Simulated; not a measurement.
A (100) slab of ScAl (Pm-3m (No. 221)), 8 planes, outer planes Al (top) and Sc (bottom), with 8 atoms (Sc4Al4) in a surface cell of A = 11.418 Å², as cut from the bulk:

```yaml
crystal:
  lattice:
    - [3.37910, 0.00000, 0.00000]
    - [0.00000, 3.37910, 0.00000]
    - [0.00000, 0.00000, 26.82685]
  atoms:
    - { symbol: Sc, position: [0.50000, 0.50000, 0.27957] }
    - { symbol: Al, position: [0.00000, 0.00000, 0.34255] }
    - { symbol: Sc, position: [0.50000, 0.50000, 0.40553] }
    - { symbol: Al, position: [0.00000, 0.00000, 0.46851] }
    - { symbol: Sc, position: [0.50000, 0.50000, 0.53149] }
    - { symbol: Al, position: [0.00000, 0.00000, 0.59447] }
    - { symbol: Sc, position: [0.50000, 0.50000, 0.65745] }
    - { symbol: Al, position: [0.00000, 0.00000, 0.72043] }
```

Method: DFT PBE, scalar-relativistic, plane waves, PAW. Settings: cutoff 420 eV, Γ-centred mesh 10×10×1 on the computed 8-atom cell, Gaussian smearing of 0.10 eV; no spin polarisation. A dipole correction removes the field between periodic images along c.

Against the same 8 atoms in the bulk, the slab as cut lies 2.188 eV higher and the relaxed slab 2.145 eV higher.

Q: Work out the surface energy before and after relaxation.

A: The slab has two faces, so γ = (E_slab − N·E_bulk)/(2A), the mean of both. As cut: 2.188/(2 × 11.418) = 0.0958 eV/Å², and 1 eV/Å² = 16.02 J/m², so γ = 1.53 J/m². Relaxed: 2.145/(2 × 11.418) = 0.0939 eV/Å² = 1.50 J/m². Relaxation recovers 2.0 % of the cost of cutting.

Q: What is the ideal work of this cut, per area?

A: Griffith's ideal work is 2γ: 3.07 J/m² if the new faces stay rigid, 3.01 J/m² if they relax. One thickness was run, 8 planes, so γ can still shift with it.

Wall time of the runs, where recorded: PBE cell relaxation (2 atoms), 4.8 s on 2 threads of AMD EPYC 7R43 (Zen 3); PBE single point (2 runs, 2 to 8 atoms), 2.7 to 30 s each on one thread of Arm Neoverse V1; PBE relaxation (8 atoms), 1.8 min on one thread of Arm Neoverse V1. Launch command of the longest: `dft run input.yaml --threads 1 --pin off --max-ram 2560MiB --backend cpu --events-out ev --progress --plain --runs-dir out`. This isn't a like-for-like benchmark. The hosts were shared with other jobs. The program was a development build.
